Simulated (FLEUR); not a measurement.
# SnS2 (P6_3mc) in FLEUR: single point with PBE

Aim: the single point of SnS2 with PBE.

Program: FLEUR MaX-R8.1 (later development tree). These are calculated values, not measurements. Logs are shortened: lines on timing, memory, paths and dates and some standing lists are left out, and cuts for length are marked.

## 1. The structure

Symmetry: P6_3mc, No. 186, hexagonal system. The conventional cell has a = 3.676 Å, b = 3.676 Å, c = 12.339 Å, α = 90.00°, β = 90.00°, γ = 120.00°. Around Sn (site symmetry 3m) lie 6 S at 2.58 Å. S (site symmetry 3m) is surrounded by 3 Sn at 2.58 Å. S (site symmetry 3m) is surrounded by 3 Sn at 2.58 Å.

Measurements of this composition are mostly on another form, of space group No. 164.

## 2. Single point, PBE

File inp.xml:

```xml
<?xml version="1.0" encoding="UTF-8" standalone="no"?>
<fleurInput fleurInputVersion="0.39">
   <comment>
      SnS2                                                                                                
   </comment>
   <calculationSetup>
      <cutoffs Kmax="4.13" Gmax="12.8" GmaxXC="12.8" numbands="0"/>
      <scfLoop itmax="60" minDistance="0.00001" maxIterBroyd="15" imix="Anderson" alpha="0.05" precondParam="0.0" spinf="2.0" sdNocoIR="T"/>
      <coreElectrons ctail="T" frcor="F" kcrel="0" coretail_lmax="0"/>
      <xcFunctional name="pbe" relativisticCorrections="F"/>
      <magnetism jspins="1"/>
      <soc l_soc="F" theta="0.0" phi="0.0" spav="F"/>
      <expertModes spex="0" secvar="F"/>
      <geometryOptimization l_f="T" forcealpha="1.0" forcemix="BFGS" epsdisp="0.0005" epsforce="0.0002"/>
      <ldaU l_linMix="F" mixParam="0.05" spinf="1.0"/>
   </calculationSetup>
   <cell>
      <bzIntegration valenceElectrons="68.0" mode="hist" fermiSmearingEnergy="0.00183747">
         <kPointListSelection listName="default-1"/>
         <!-- k-points included here -->
         <xi:include xmlns:xi="http://www.w3.org/2001/XInclude" href="kpts.xml"> </xi:include>
      </bzIntegration>
      <!-- symmetry operations included here -->
      <xi:include xmlns:xi="http://www.w3.org/2001/XInclude" href="sym.xml"> </xi:include>
      <bulkLattice scale="1.0">
         <bravaisMatrix>
            <row-1>    6.9463438801102635     0.0000000000000000     0.0000000000000000</row-1>
            <row-2>   -3.4731719399606455     6.0157102635323279     0.0000000000000000</row-2>
            <row-3>    0.0000000000000000     0.0000000000000000    23.3172335573111162</row-3>
         </bravaisMatrix>
      </bulkLattice>
   </cell>
   <atomSpecies>
      <species name="Tin (Sn)" element="Sn" atomicNumber="50">
[... 20 lines left out ...]
            <valenceConfig>(3s1/2) (3p1/2) (3p3/2)</valenceConfig>
            <stateOccupation state="(3p1/2)" spinUp="0.666667" spinDown="0.666667"/>
            <stateOccupation state="(3p3/2)" spinUp="1.333333" spinDown="1.333333"/>
         </electronConfig>
         <energyParameters s="3" p="3" d="3" f="4"/>
         <lo type="SCLO" l="0" n="3" eDeriv="2"/>
         <lo type="SCLO" l="1" n="3" eDeriv="2"/>
         <lo type="SCLO" l="2" n="3" eDeriv="2"/>
         <lo type="SCLO" l="3" n="4" eDeriv="2"/>
      </species>
   </atomSpecies>
   <atomGroups>
      <atomGroup species="Tin (Sn)">
         <relPos label="                   1">-1.000/3.000 1.000/3.000 .1250100700</relPos>
         <relPos label="                   2">1.000/3.000 -1.000/3.000 -.3749899300</relPos>
         <force calculate="T" relaxXYZ="TTT"/>
      </atomGroup>
      <atomGroup species="Sulfur (S)">
         <relPos label="                   3">.0000000000 .0000000000 -.4934121900</relPos>
         <relPos label="                   4">.0000000000 .0000000000 .0065878100</relPos>
         <force calculate="T" relaxXYZ="TTT"/>
      </atomGroup>
      <atomGroup species="Sulfur (S)">
         <relPos label="                   5">1.000/3.000 -1.000/3.000 .2434041200</relPos>
         <relPos label="                   6">-1.000/3.000 1.000/3.000 -.2565958800</relPos>
         <force calculate="T" relaxXYZ="TTT"/>
      </atomGroup>
   </atomGroups>
   <output dos="F" band="F" slice="F">
      <checks vchk="F" cdinf="F"/>
      <bandDOS minEnergy="-.5*Htr" maxEnergy="0.5*Htr" sigma="0.015" storeEVData="T"/>
      <vacuumDOS vacdos="F" integ="F" star="F" nstars="0" locx1="0.0" locy1="0.0" locx2="0.0" locy2="0.0" nstm="0" tworkf="0.0"/>
      <unfoldingBand unfoldBand="F" supercellX="1" supercellY="1" supercellZ="1"/>
      <plotting iplot="0" polar="F">
         <plot TwoD="T" vec1="  1.0  0.0  0.0" vec2="  0.0  1.0  0.0" vec3="  0.0  0.0  1.0" zero="  0.0  0.0  0.0" file="plot"/>
      </plotting>
      <chargeDensitySlicing numkpt="0" minEigenval="0.0" maxEigenval="0.0" nnne="0" pallst="F"/>
      <specialOutput eonly="F"/>
      <moessbauerParams electricFieldGradient="T" isomerShift="T" coreHyperfine="T" valenceHyperfine="T"/>
      <magneticCircularDichroism mcd="F" energyLo="-10.0" energyUp="0.0"/>
   </output>
  <!-- We include the file relax.xml here to enable relaxations (see documentation) -->
  <xi:include xmlns:xi="http://www.w3.org/2001/XInclude" href="relax.xml"> <xi:fallback/> </xi:include>
</fleurInput>
```

File crystal.txt:

```
SnS2
&input cartesian=F /
3.6758468805  0.0000000000  0.0000000000
-1.8379234402  3.1833767789  0.0000000000
0.0000000000  0.0000000000  12.3389486200
1.8897261246
1.0 1.0 1.0

6
50 0.6666666667  0.3333333333  0.1250100700
50 0.3333333333  0.6666666667  0.6250100700
16 0.0000000000  0.0000000000  0.5065878100
16 0.0000000000  0.0000000000  0.0065878100
16 0.3333333333  0.6666666667  0.2434041200
16 0.6666666667  0.3333333333  0.7434041200

&kpt div1=8 div2=8 div3=3 gamma=T /
```

Potentials or basis: all-electron, FLAPW.

On the command line:

```
$ inpgen -f crystal.txt -profile fastHighL
$ # inp.xml edited to the form shown
$ fleur_MPI
```

The program printed:

```text
Welcome to FLEUR        (www.flapw.de)
      MaX-Release 8.1          (www.max-centre.eu)

 ========== k-point set info ==========
 Selected k-point list: default-1
 k-point list type: mesh
 8 x 8 x 3
 Number of k points: 20

 ------------Calculation Setup---------------------------
 Number of MPI-tasks      :            1
 Number of PE/node        :            1
 Number of OMP-threads    :            1
 Most efficient MPI parallelization for:
           1           2           4           5          10          20
 Additional eigenvalue parallelization possible
 Number of basis functions:         1387
 Approximate size of matrices (H+S) per k-point:         0.057 GB
 --------------------------------------------------------
 Iteration:     1   Distance:       7.76357200 me/bohr^3
 Iteration:     2   Distance:       7.07184856 me/bohr^3
 Iteration:     3   Distance:       3.34992496 me/bohr^3
 Iteration:     4   Distance:       1.22625704 me/bohr^3
 Iteration:     5   Distance:       1.06108913 me/bohr^3
 Iteration:     6   Distance:       0.29986550 me/bohr^3
 Iteration:     7   Distance:       0.16019639 me/bohr^3
 Iteration:     8   Distance:       0.08589130 me/bohr^3
 Iteration:     9   Distance:       0.01329988 me/bohr^3
 Iteration:    10   Distance:       0.01196197 me/bohr^3
 Iteration:    11   Distance:       0.00240306 me/bohr^3
 Iteration:    12   Distance:       0.00117420 me/bohr^3
 Iteration:    13   Distance:       0.00108026 me/bohr^3
 Iteration:    14   Distance:       0.00010922 me/bohr^3
 Iteration:    15   Distance:       0.00009294 me/bohr^3
 Iteration:    16   Distance:       0.00008455 me/bohr^3
 Iteration:    17   Distance:       0.00003556 me/bohr^3
 Iteration:    18   Distance:       0.00001127 me/bohr^3
 Iteration:    19   Distance:       0.00000308 me/bohr^3
 Reset of history

 ********************************************************************
 Run finished successfully
 Stop message:
   Structural relaxation: new displacements generated
 ********************************************************************
```

Run time: 14 min. Hardware: 1 thread of Arm Neoverse V2, shared host; peak memory 0.16 GiB.

Results:

- Free energy: -379736.1355 eV
- Largest force: 0.234 eV/Å
- Band gap on the k mesh: 1.42 eV, indirect (least direct gap 1.64 eV)
- Valence electrons inside the program's atomic spheres: Sn 19.60; S 3.91 (radii Sn 2.41, S 2.01 bohr)

Forces in eV/Å, atoms in the order of the input:
```
Sn   0.000  0.000  0.001
Sn   0.000  0.000  0.001
S    0.000  0.000 -0.234
S    0.000  0.000 -0.234
S    0.000  0.000  0.232
S    0.000  0.000  0.232
```

Levels at points of the mesh, in eV from the valence-band top:
| k point | band 31 | band 32 | band 33 | band 34 | band 35 | band 36 | band 37 | band 38 |
| --- | --- | --- | --- | --- | --- | --- | --- | --- |
| (0.00, 0.00, 0.00) | -0.23 | -0.15 | -0.15 | -0.06 | 2.01 | 2.95 | 3.71 | 3.80 |
| (0.00, 0.50, 0.00) | -0.70 | -0.42 | -0.30 | -0.22 | 1.42 | 1.70 | 4.61 | 4.88 |

Core levels (eV from the Fermi level):
```
atom                                                                                                                             levels
1 Sn  1s1/2 -28990.6, 2s1/2 -4370.9, 2p1/2 -4082.4, 2p3/2 -3851.7, 3s1/2 -839.4, 3p1/2 -722.2, 3p3/2 -680.1, 3d3/2 -473.0, 3d5/2 -464.3
2 Sn  1s1/2 -28990.6, 2s1/2 -4370.9, 2p1/2 -4082.4, 2p3/2 -3851.7, 3s1/2 -839.4, 3p1/2 -722.2, 3p3/2 -680.1, 3d3/2 -473.0, 3d5/2 -464.3
 3 S                                                                            1s1/2 -2398.1, 2s1/2 -204.3, 2p1/2 -149.9, 2p3/2 -148.6
 4 S                                                                            1s1/2 -2398.1, 2s1/2 -204.3, 2p1/2 -149.9, 2p3/2 -148.6
 5 S                                                                            1s1/2 -2398.1, 2s1/2 -204.3, 2p1/2 -149.9, 2p3/2 -148.6
 6 S                                                                            1s1/2 -2398.1, 2s1/2 -204.3, 2p1/2 -149.9, 2p3/2 -148.6
```

Caveat: spin-orbit coupling is left out, which moves the levels of the heavy elements; an odd mesh through Γ misses points on the zone boundary, where band edges often lie.
